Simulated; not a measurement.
Relaxed (111) slab cut from NaIn (space group Fd-3m (No. 227)); the slab's formula is NaIn, its outer planes Na (top) and In (bottom):

```
CELL_PARAMETERS angstrom
5.27653 0.00000 0.00000
-2.63826 4.56961 0.00000
0.00000 0.00000 26.84774
ATOMIC_POSITIONS crystal
In 0.66667 0.33333 0.28954
In 0.33333 0.66667 0.31068
Na 0.00000 0.00000 0.34896
Na 0.66667 0.33333 0.40656
In 0.33333 0.66667 0.43615
In 0.00000 0.00000 0.47848
Na 0.66667 0.33333 0.52533
Na 0.33333 0.66667 0.55766
In 0.00000 0.00000 0.59986
In 0.66667 0.33333 0.64623
Na 0.33333 0.66667 0.67673
Na 0.00000 0.00000 0.72382
```

Level of theory: DFT PBE, scalar-relativistic, plane waves, PAW. Cutoff 420 eV; k points 9×9×1 on the computed 12-atom cell (Γ-centred); Gaussian smearing, width 0.10 eV; no spin polarisation. A dipole correction removes the field between periodic images along c.

The potential is the smooth part; its values at the atoms depend on the PAW datasets.

**Question.** How does the plane-averaged electrostatic potential energy of an electron run along c, counted from the Fermi level?

**Answer.** (z (Å), V (eV)): (2.98, 3.87), (3.28, 3.87), (3.58, 3.87), (3.88, 3.87), (4.18, 3.86), (4.47, 3.86), (4.77, 3.85), (5.07, 3.83), (5.37, 3.80), (5.67, 3.73), (5.97, 3.58), (6.26, 3.29), (6.56, 2.69), (6.86, 1.40), (7.16, -1.04), (7.46, -3.87), (7.76, -6.56), (8.05, -7.90), (8.35, -7.29), (8.65, -5.45), (8.95, -4.19), (9.25, -3.47), (9.55, -2.23), (9.84, -0.39), (10.14, 0.33), (10.44, -0.66), (10.74, -2.89), (11.04, -4.76), (11.34, -5.02), (11.63, -4.80), (11.93, -4.92), (12.23, -5.17), (12.53, -4.77), (12.83, -4.20), (13.13, -3.62), (13.42, -2.69), (13.72, -2.44), (14.02, -3.14), (14.32, -2.99), (14.62, -2.82), (14.92, -3.41), (15.21, -3.30), (15.51, -3.18), (15.81, -3.68), (16.11, -4.01), (16.41, -4.11), (16.71, -4.35), (17.00, -4.34), (17.30, -4.47), (17.60, -4.66), (17.90, -4.94), (18.20, -4.04), (18.50, -2.11), (18.79, -0.79), (19.09, -1.53), (19.39, -2.37), (19.69, -1.46), (19.99, 0.35), (20.28, 1.32), (20.58, 1.79), (20.88, 2.09), (21.18, 2.28), (21.48, 2.40), (21.78, 2.47), (22.07, 2.52), (22.37, 2.55), (22.67, 2.56), (22.97, 2.57), (23.27, 2.58), (23.57, 2.58), (23.86, 2.58), (24.16, 2.59)

The vacuum level lies 2.59 eV (top face) and 3.87 eV (bottom face) above the Fermi level.

Charge leaks into the vacuum, so work functions can be off.

Wall time of the runs: PBE cell relaxation (4 atoms), 34 s on one thread of Arm Neoverse V1; PBE relaxation (12 atoms), 6 min on one thread (processor not recorded). The times give a sense of scale, and aren't a controlled comparison. Some hosts were shared, and the program was a development build.
